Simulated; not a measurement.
## AgBr: the effect of functional

Crystal: AgBr.

```
Ag Br
1.0
     0.00000    2.85089    2.85089
     2.85089    0.00000    2.85089
     2.85089    2.85089    0.00000
Ag Br
1 1
Direct
  0.00000 0.00000 0.00000
  0.50000 0.50000 0.50000
```

The cell isn't the ideal one: volume scaled by 0.98.

Alike in all runs:

```yaml
Program: an electronic-structure code
Task: single point
Potentials_or_basis: all-electron LAPW, scalar-relativistic
Cutoff: 218 eV (chosen from the basis error)
Basis_error_allowed: 0.001 eV/atom
k_mesh: 8 × 8 × 8
Occupations: fermi-dirac, width 0.05 eV
Spin: no spin polarisation
```

**Question.** One run gave: gap on the mesh 1.30 eV; pressure 2.2 GPa. Which functional did it use?
A. PBEsol
B. LDA
C. r2SCAN

**Answer.** C.

| functional | gap on the mesh (eV) | pressure (GPa) |
| --- | --- | --- |
| LDA | 0.37 | -3.4 |
| PBEsol | 0.50 | -0.7 |
| r2SCAN | 1.30 | 2.2 |

A k mesh can miss the band edges.

Runs at the PBE level aren't shown here.

Wall-clock times with 2 atoms in the input: LDA single point, 6.8 s; PBEsol single point, 8.2 s; r2SCAN single point, 8.8 s. They ran on one thread of AMD EPYC 7R13 (Zen 3). This isn't a like-for-like benchmark. The hosts were shared with other jobs. The program was a development build.
